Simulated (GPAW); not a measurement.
# SrO (Fm-3m) in GPAW: a series of runs

Aim: see how the results for SrO move with the level of theory and the settings. Levels: PBE, r2SCAN, PBE0. Tasks: single point, electron localisation function.

All numbers are computed with GPAW 26.7.0; they aren't measurements. Logs are shortened: lines on timing, memory, paths and dates and some standing lists are left out, and cuts for length are marked. The log counts tension as positive stress, the text compression.

**1. Starting point**

It takes space group Fm-3m (No. 225, cubic). The conventional cell has a = 5.133 Å, b = 5.133 Å, c = 5.133 Å, α = 90.00°, β = 90.00°, γ = 90.00°. Sr (site symmetry m-3m) is surrounded by 6 O at 2.57 Å. Around O (site symmetry m-3m) lie 6 Sr at 2.57 Å.

**2. Single point, PBE**

run.py reads:

```python
from ase import Atoms
from ase.dft.bandgap import bandgap
from ase.io import write
from ase.units import GPa
from gpaw import GPAW, PW

atoms = Atoms(['Sr', 'O'],
              cell=[[0.0, 2.5663, 2.5663],
                    [2.5663, 0.0, 2.5663],
                    [2.5663, 2.5663, 0.0]],
              scaled_positions=[[0.5, 0.5, 0.5],
                                [0.0, 0.0, 0.0]],
              pbc=True)

calc = GPAW(mode=PW(600),
            xc='PBE',
            kpts={'size': (7, 7, 7), 'gamma': True},
            occupations={'name': 'fermi-dirac', 'width': 0.05},
            nbands=16,
            maxiter=120,
            txt='gpaw.txt')
atoms.calc = calc
energy = atoms.get_potential_energy()
forces = atoms.get_forces()
stress = atoms.get_stress()
calc.write('gs.gpw')
write('result.traj', atoms)
print(f'Energy: {energy:.6f} eV')
print('Forces (eV/A):')
print(forces.round(4))
print('Stress (GPa):', (stress / GPa).round(3))
print('Fermi level:', round(calc.get_fermi_level(), 4), 'eV')
print(f'Gap: {bandgap(calc)[0]:.4f} eV, direct: {bandgap(calc, direct=True)[0]:.4f} eV')
```

Potentials or basis: GPAW PAW data sets (gpaw-data 1.2.1), pw.

Run with:

```
> OMP_NUM_THREADS=1 python run.py
```

gpaw.txt:

```text
__  _  _
 | _ |_)|_||  |
 |__||  | ||/\| - 26.7.0

Input parameters:
  mode=PW(ecut=600.0),
  kpts=MonkhorstPack(size=(7, 7, 7), gamma=True),
  maxiter=120,
  nbands=16,
  occupations=Occupations(name='fermi-dirac', width=0.05),
  xc=XC(name='PBE')

Diagonalizing LCAO Hamiltonian
Converting LCAO to pw mode

               Sr

       O

Atoms  # Å, Bohr magnetons
|   | symbol |        x |        y |        z |    initial magnetic moments |
|---|--------|----------|----------|----------|-----------------------------|
| 0 |     Sr | 2.566300 | 2.566300 | 2.566300 | ( 0.0000,  0.0000,  0.0000) |
| 1 |      O | 0.000000 | 0.000000 | 0.000000 | ( 0.0000,  0.0000,  0.0000) |

Unit cell  # Å
| periodic |        x |        y |        z |  lengths |    angles |
|----------|----------|----------|----------|----------|-----------|
|      yes | 0.000000 | 2.566300 | 2.566300 | 3.629296 | 60.000000 |
|      yes | 2.566300 | 0.000000 | 2.566300 | 3.629296 | 60.000000 |
|      yes | 2.566300 | 2.566300 | 0.000000 | 3.629296 | 60.000000 |

Number of symmetries: 48
Symmetry operations  # r_c * U_cc + t_c -> r_c
|    | kind |            matrix            |
|----|------|------------------------------|
|  0 |  σ   |  1, 0, 0,  1, 0,-1,  1,-1, 0 |
|  1 |  C2  |  1, 0, 0,  1,-1, 0,  1, 0,-1 |
|  2 |  E   |  1, 0, 0,  0, 1, 0,  0, 0, 1 |
|  3 |  σ   |  1, 0, 0,  0, 0, 1,  0, 1, 0 |
|  4 |  C4  |  1, 0,-1,  1, 0, 0,  1,-1, 0 |
|  5 |  S6  |  1, 0,-1,  1,-1, 0,  1, 0, 0 |
|  6 |  σ   |  1, 0,-1,  0, 1,-1,  0, 0,-1 |
|  7 |  C3  |  1, 0,-1,  0, 0,-1,  0, 1,-1 |
|  8 |  S6  |  1,-1, 0,  1, 0, 0,  1, 0,-1 |
|  9 |  C4  |  1,-1, 0,  1, 0,-1,  1, 0, 0 |
| 10 |  C3  |  1,-1, 0,  0,-1, 1,  0,-1, 0 |
| 11 |  σ   |  1,-1, 0,  0,-1, 0,  0,-1, 1 |
| 12 |  σ   |  0, 1, 0,  1, 0, 0,  0, 0, 1 |
| 13 |  C4  |  0, 1, 0,  0, 1,-1, -1, 1, 0 |
| 14 |  C3  |  0, 1, 0,  0, 0, 1,  1, 0, 0 |
| 15 |  S6  |  0, 1, 0, -1, 1, 0,  0, 1,-1 |
| 16 |  C2  |  0, 1,-1,  1, 0,-1,  0, 0,-1 |
| 17 |  σ   |  0, 1,-1,  0, 1, 0, -1, 1, 0 |
| 18 |  S4  |  0, 1,-1,  0, 0,-1,  1, 0,-1 |
| 19 |  C4  |  0, 1,-1, -1, 1, 0,  0, 1, 0 |
| 20 |  C3  |  0, 0, 1,  1, 0, 0,  0, 1, 0 |
| 21 |  σ   |  0, 0, 1,  0, 1, 0,  1, 0, 0 |
| 22 |  S6  |  0, 0, 1,  0,-1, 1, -1, 0, 1 |
| 23 |  C4  |  0, 0, 1, -1, 0, 1,  0,-1, 1 |
| 24 |  S4  |  0, 0,-1,  1, 0,-1,  0, 1,-1 |
| 25 |  C3  |  0, 0,-1,  0, 1,-1,  1, 0,-1 |
| 26 |  C2  |  0, 0,-1,  0,-1, 0, -1, 0, 0 |
| 27 |  S6  |  0, 0,-1, -1, 0, 0,  0,-1, 0 |
| 28 |  S4  |  0,-1, 1,  1,-1, 0,  0,-1, 0 |
| 29 |  C4  |  0,-1, 1,  0, 0, 1, -1, 0, 1 |
| 30 |  C2  |  0,-1, 1,  0,-1, 0,  1,-1, 0 |
| 31 |  σ   |  0,-1, 1, -1, 0, 1,  0, 0, 1 |
| 32 |  C3  |  0,-1, 0,  1,-1, 0,  0,-1, 1 |
| 33 |  S6  |  0,-1, 0,  0, 0,-1, -1, 0, 0 |
| 34 |  S4  |  0,-1, 0,  0,-1, 1,  1,-1, 0 |
| 35 |  C2  |  0,-1, 0, -1, 0, 0,  0, 0,-1 |
| 36 |  C2  | -1, 1, 0,  0, 1, 0,  0, 1,-1 |
| 37 |  S6  | -1, 1, 0,  0, 1,-1,  0, 1, 0 |
| 38 |  S4  | -1, 1, 0, -1, 0, 1, -1, 0, 0 |
| 39 |  C3  | -1, 1, 0, -1, 0, 0, -1, 0, 1 |
| 40 |  S6  | -1, 0, 1,  0, 0, 1,  0,-1, 1 |
| 41 |  C2  | -1, 0, 1,  0,-1, 1,  0, 0, 1 |
| 42 |  C3  | -1, 0, 1, -1, 1, 0, -1, 0, 0 |
| 43 |  S4  | -1, 0, 1, -1, 0, 0, -1, 1, 0 |
| 44 |  C2  | -1, 0, 0,  0, 0,-1,  0,-1, 0 |
| 45 |  i   | -1, 0, 0,  0,-1, 0,  0, 0,-1 |
| 46 |  σ   | -1, 0, 0, -1, 1, 0, -1, 0, 1 |
| 47 |  C2  | -1, 0, 0, -1, 0, 1, -1, 1, 0 |

BZ-sampling:
  Number of BZ points: 343
  Number of IBZ points: 20

  Monkhorst-Pack size: [7, 7, 7]
  Monkhorst-Pack shift: [0, 0, 0]

K-points  # in reciprocal-cell coordinates
|     |                                coordinates |     weight |
|-----|--------------------------------------------|------------|
|   0 | (  0.00000000,   0.00000000,   0.00000000) | 0.00291545 |
|   1 | (  0.14285714,   0.14285714,   0.00000000) | 0.01749271 |
|   2 | (  0.14285714,   0.14285714,   0.14285714) | 0.02332362 |
|   3 | (  0.28571429,   0.14285714,   0.14285714) | 0.03498542 |
|   4 | (  0.28571429,   0.28571429,   0.00000000) | 0.01749271 |
|   5 | (  0.28571429,   0.28571429,   0.14285714) | 0.06997085 |
|   6 | (  0.28571429,   0.28571429,   0.28571429) | 0.02332362 |
|   7 | (  0.42857143,  -0.28571429,  -0.28571429) | 0.03498542 |
|   8 | (  0.42857143,   0.28571429,  -0.42857143) | 0.13994169 |
|   9 | (  0.42857143,   0.28571429,  -0.28571429) | 0.06997085 |
| ... |                                            |            |
|  19 | (  0.42857143,   0.42857143,   0.42857143) | 0.02332362 |

Plane wave coefficients: 1143
Cutoff: 600.0 eV

Spin-components: 1 (collinear spins)
Bands:           16
Projectors:      10
Spin-degeneracy: 2
Datatype:        complex128

Parallelization:
  kpt:    1
  domain: 1
  band:   1

Density:
  Valence electrons: 16.0
  Components: 1
  Grid points: [21 21 21]
  Charge: 0.0  # |e|

Potential:
  Grid points: [21 21 21]

species:
  Sr:
    name:    Strontium
    Z:       38.0
    valence: 10
    core:    28
    charge:  0.0  # [|e|]
    compensation charges:
      type: gauss
      rc: 0.40  # [Å]
      lmax: 2
    cutoffs:
      filter: 2.39  # [Å]
      core: 1.85  # [Å]
    projectors
    | kind |    occ | energy [eV] | rcut [Å] |
    |------|--------|-------------|----------|
    |   4s |  2.000 |     -40.883 |    1.291 |
    |   5s |  2.000 |      -3.525 |    1.291 |
    |   4p |  6.000 |     -22.826 |    1.291 |
    |    p |        |       4.386 |    1.291 |
    |    d |        |       0.000 |    1.254 |

    Using partial waves for Sr as LCAO basis

  O:
    name:    Oxygen
    Z:       8.0
    valence: 6
    core:    2
    charge:  0.0  # [|e|]
    compensation charges:
      type: gauss
      rc: 0.21  # [Å]
      lmax: 2
    cutoffs:
      filter: 1.17  # [Å]
      core: 0.83  # [Å]
    projectors
    | kind |    occ | energy [eV] | rcut [Å] |
    |------|--------|-------------|----------|
    |   2s |  2.000 |     -23.961 |    0.688 |
    |   2p |  4.000 |      -9.029 |    0.598 |
    |    s |        |       3.251 |    0.688 |
    |    p |        |      18.182 |    0.598 |
    |    d |        |       0.000 |    0.619 |

    Using partial waves for O as LCAO basis

Reference energy: -88537.622309  # eV

eigensolver:
  PPCG
  Converge bands: occupied
  niter=2

density mixing:
  MSR1-Mixer
  Pratt-step length: 0.05
  Maximum mixing coefficient: 0.75
  Old densities: 10
  SVD Regularization: 0.005
  Good broyden scale: 1.0
  Trust region scale: 1.0
  Backstep threshold: 4.0
  History deletion threshold: 6.0
  Fourier metric: weight=20.0, sigma=0.015

occupation numbers:
  Fermi-Dirac:
    width: 0.0500  # eV

poisson solver:
  ecut: 4800.0  # eV

xc functional:
  name: PBE with 2 nearest neighbor stencil

convergence criteria:
- Maximum [total energy] change in last 3 cyles: 0.0005 eV / valence electron
- Maximum integral of absolute [dens]ity change: 0.0001 electrons / valence electron
- Maximum integral of absolute [eigenst]ate change: 4e-08 eV^2 / valence electron
maximum number of iterations: 120

SCF iterations
|iter     | |      energy | eigst |  dens |
|---------|-|-------------|-------|-------|
|iter:   1| |  -13.751633 | +0.27 |       |
|iter:   2| |  -13.259707 | -2.02 | -0.92 |
|iter:   3| |  -12.202425 | -1.27 | -0.98 |
|iter:   4| |  -12.197547 | -2.79 | -1.44 |
|iter:   5| |  -12.208782 | -3.18 | -1.65 |
|iter:   6| |  -12.208591 | -4.80 | -2.65 |
|iter:   7| |  -12.208664c| -5.46 | -3.04 |
|iter:   8| |  -12.208670c| -6.66 | -3.58 |
|iter:   9| |  -12.208670c| -7.50c| -4.62c|

Converged in 9 steps
Energy contributions relative to reference atoms: (reference = -88537.622309)

Energy contributions:
  Kinetic:          16.016845
  Coulomb:         -12.997529
  Zero:             -0.186138
  External:          0.000000
  Xc:              -15.041848
  Entropy:          -0.000000
  Spinorbit:         0.000000
  ----------------------------
  Free energy:     -12.208670
  Extrapolated:    -12.208670

dipole moment: (-14.424268, -14.424268, -14.424268)  # |e|*Ang

Fermi level: 6.177
Eigenvalues  # (at kpt = [0.000, 0.000, 0.000])
| band index |      eig [eV] | occ [0-2] |
|------------|---------------|-----------|
|          0 |       -27.101 |     2.000 |
|          1 |        -9.892 |     2.000 |
|          2 |        -8.756 |     2.000 |
|          3 |        -8.756 |     2.000 |
|          4 |        -8.756 |     2.000 |
|          5 |         5.153 |     2.000 |
[... 8 lines left out ...]
|         14 |        17.651 |     0.000 |
|         15 |        28.474 |     0.000 |

Gap: 3.454 eV
Transition (v -> c):
  (s=0, k=0, n=7, [0.00, 0.00, 0.00]) -> (s=0, k=16, n=8, [0.43, 0.43, 0.00])
Direct/indirect transitions are different
Direct gap: 3.539 eV
Transition at: (s=0, k=16, n=7, [0.43, 0.43, 0.00])

Forces  # eV/Ang
|       x |        y |        z |
|---------|----------|----------|
| 0.00000 | -0.00000 | -0.00000 |  # Sr   0
| 0.00000 | -0.00000 |  0.00000 |  # O    1

Stress tensor  # eV/Ang^3
|         x |         y |         z |
|-----------|-----------|-----------|
| -0.007327 | -0.000000 | -0.000000 |
| -0.000000 | -0.007327 |  0.000000 |
| -0.000000 |  0.000000 | -0.007327 |

# Writing to gs.gpw (mode='')
```

Run time: 8.7 s. Hardware: 1 thread of Intel Xeon Platinum 8488C (Sapphire Rapids), shared host; peak memory 0.14 GiB.

What came out:

- Free energy: -12.2087 eV
- Pressure: 1.2 GPa
- Band gap on the k mesh: 3.45 eV, indirect (least direct gap 3.54 eV)

Caveat: the cutoff is short for stress and forces, so pressures can be off by a GPa or more; an odd mesh through Γ misses points on the zone boundary, where band edges often lie.

(Part 1 of 2 ends here.)
